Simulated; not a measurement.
# Calculated ¹⁷O NMR of the central transition for LuPO4

Cell: a COD entry (listed for 673 K), its atoms then relaxed with PBE in this cell.

```cif
data_LuPO4
_symmetry_space_group_name_H-M 'I4_1/amd:1'
_symmetry_Int_Tables_number 141
_cell_length_a 6.8050
_cell_length_b 6.8050
_cell_length_c 5.9725
_cell_angle_alpha 90.000
_cell_angle_beta 90.000
_cell_angle_gamma 90.000
loop_
_atom_site_label
_atom_site_type_symbol
_atom_site_symmetry_multiplicity
_atom_site_Wyckoff_symbol
_atom_site_fract_x
_atom_site_fract_y
_atom_site_fract_z
Lu Lu 4 a 0.0000 0.5000 0.2500
P P 4 b 0.0000 0.0000 0.5000
O O 16 h 0.0000 0.1773 0.3371
```

One atom of each set is listed; the run and its k-mesh use a cell of 12 atoms with edges of 5.66, 5.66, 5.66 Å.

The numbers come from a DFT calculation (PBE, plane waves and PAW, scalar-relativistic, 420 eV cutoff, Γ-centred 5×5×5 k-points, Fermi–Dirac smearing 0.02 eV).

¹⁷O has I = 5/2 and Q = -25.58 mb (Pyykkö 2018); at 14.1 T its Larmor frequency is ν₀ = 81.4 MHz. Only the quadrupole interaction is simulated: positions count from each site's isotropic chemical shift, and J coupling is left out, as are shift anisotropy and dipolar coupling, which fast spinning averages.

(1) Simulate the second-order pattern (fast magic-angle spinning, Gaussian broadening 0.2 kHz) of site O (1 P at 1.55 Å, 2 Lu at 2.26–2.35 Å).

Answers

(1) The calculation gives C_Q = -5.73 MHz and η = 0.21, so ν_Q = 0.859 MHz and the centre of gravity lies at -30.2 ppm (-2.46 kHz).

offset (kHz), height and a bar:
```
   -6.333          0 
   -6.068          4 #
   -5.802          7 ##
   -5.537          8 ##
   -5.271          8 ##
   -5.006          8 ##
   -4.741          9 ###
   -4.475          9 ###
   -4.210         24 #######
   -3.944         49 ###############
   -3.679         74 ######################
   -3.413         83 #########################
   -3.148         62 ###################
   -2.883         56 #################
   -2.617         54 ################
   -2.352         54 ################
   -2.086         57 #################
   -1.821         62 ###################
   -1.555         74 ######################
   -1.290        100 ##############################
   -1.025         78 #######################
   -0.759         61 ##################
   -0.494         21 ######
   -0.228          0
```

At O V_zz points along its shortest bond, to P (within 4°).

Without spin–orbit coupling the gradients at and beside Lu can be off by some per cent, at some sites by more.

The run behind this (12 atoms in its input) needed 55 s of wall time on one thread of Arm Neoverse V1. Command: `dft run input.yaml --threads 1 --pin off --max-ram 2560MiB --backend cpu --events-out ev --progress --plain --runs-dir out`. The host was shared, so the time is rough. The program was a development build.
